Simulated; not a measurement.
## Na₂Au

The computed numbers are results of r²SCAN, scalar-relativistic (no spin polarisation) in a plane-wave PAW code at 500 eV, Γ-centred 6×6×6 mesh, 0.05 eV Gaussian smearing; PAW files: the program's generated set soft_2.

```
CELL_PARAMETERS angstrom
-3.67631 3.67631 2.77524
3.67631 -3.67631 2.77524
3.67631 3.67631 -2.77524
ATOMIC_POSITIONS crystal
Na 0.17468 0.67468 0.84935
Na 0.67468 0.82532 0.50000
Na 0.82532 0.32532 0.15065
Na 0.32532 0.17468 0.50000
Au 0.75000 0.75000 0.00000
Au 0.25000 0.25000 0.00000
```

The chain of runs began from a cell as deposited in COD, expanded in volume.

The cell has space group I4/mcm (read at 0.01 Å). In it the stress is -0.02, -0.02, 0.07, 0.00, 0.00, 0.00 GPa, so the shape isn't fully relaxed, and the largest force component 0.009 eV/Å. Each change below starts from this cell, without further relaxation. Stress is in GPa, positive in compression, in the order xx, yy, zz, yz, xz, xy; energies are counted from the cell above and are free energies with the smearing's entropy, which match forces and stress in a metal.

Q: One atom was moved along a Cartesian axis, and these forces appeared. Which atom, and about how far?
| atom | Fx (eV/Å) | Fy | Fz |
| --- | --- | --- | --- |
| Na1 | -0.009 | -0.005 | 0.000 |
| Na2 | 0.003 | -0.005 | 0.000 |
| Na3 | 0.009 | 0.014 | 0.000 |
| Na4 | -0.018 | -0.025 | 0.000 |
| Au5 | 0.008 | 0.011 | 0.010 |
| Au6 | 0.008 | 0.011 | -0.010 |

A: Atom 4 (Na) is moved by 0.02 Å along y; the energy changes by 0.2 meV per cell.

Q: What stress follows from an engineering strain of -2 % in yz, atoms carried along?

A: -0.01, -0.01, 0.07, 0.24, 0.00, 0.00 GPa; the energy changes by 2.2 meV per cell.
```tsv
atom	Fx (eV/Å)	Fy	Fz
Na1	-0.009	-0.009	-0.017
Na2	0.009	-0.009	-0.017
Na3	0.009	0.009	0.017
Na4	-0.009	0.009	0.017
Au5	0.000	0.000	0.000
Au6	0.000	0.000	0.000
```
The change of the stress over the strain gives a clamped-atom stiffness of about 11.8 GPa for this component.
In a harmonic crystal the energy would rise by V(½Cε² − σ₀ε), with σ₀ the stress of the unstrained cell, = 2.2 meV, which matches.

Q: All atoms and the cell are disturbed at random:
```
CELL_PARAMETERS angstrom
-3.62750 3.71960 2.82219
3.62710 -3.70936 2.80810
3.65867 3.74053 -2.80863
ATOMIC_POSITIONS crystal
Na 0.17037 0.66592 0.85030
Na 0.67348 0.82997 0.50395
Na 0.81626 0.32192 0.14521
Na 0.33034 0.18217 0.50845
Au 0.75437 0.74875 0.99533
Au 0.25517 0.25129 0.99676
```
Give the energy change, the stress and the forces.

A: 25.1 meV per cell; stress -0.11, -0.45, -1.21, -0.06, -0.02, -0.13 GPa.
| atom | Fx (eV/Å) | Fy | Fz |
| --- | --- | --- | --- |
| Na1 | -0.012 | -0.001 | 0.075 |
| Na2 | -0.077 | -0.006 | 0.018 |
| Na3 | -0.023 | 0.086 | 0.011 |
| Na4 | -0.117 | -0.113 | -0.021 |
| Au5 | 0.144 | 0.012 | 0.042 |
| Au6 | 0.086 | 0.022 | -0.125 |

No spin–orbit coupling, a notable omission for heavy elements.

Cost: 4 timed runs behind this (r2SCAN single point; inputs of 6 atoms) needed 13 to 46 s of wall time each, on 4 threads of Arm Neoverse V2. Launch command: `dft run input.yaml --threads 4 --pin off --max-ram 7168MiB --backend cpu --events-out ev --progress --plain --runs-dir out`. The hosts were shared with other jobs. The program was a development build.
